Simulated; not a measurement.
Computed with DFT r2SCAN, scalar-relativistic, plane waves, PAW. Settings: cutoff 500 eV, Γ-centred meshes no coarser than 0.19 Å⁻¹ for metals and 0.3 Å⁻¹ for insulators (2π included), Gaussian smearing.

Temperature and zero-point effects are left out. The comparison covers the computed candidates alone. The k mesh leaves about 4 meV/atom of noise in metals. No run is spin-polarised.

(1) Which is lower for Ti₂Ga, the cubic Laves (C15) or the Ni2In structure, and by how much?

## Answers

(1) The Ni2In structure, by 639 meV/atom. It takes 16.0 Å³/atom against 16.9.

Cost: 5 of the runs behind this (r2SCAN cell relaxation) needed 40 s to 7.7 min of wall time each (median 2 min), on 1 to 2 threads of various Arm Neoverse and Intel Xeon processors (where recorded). Some shared hosts; development build.
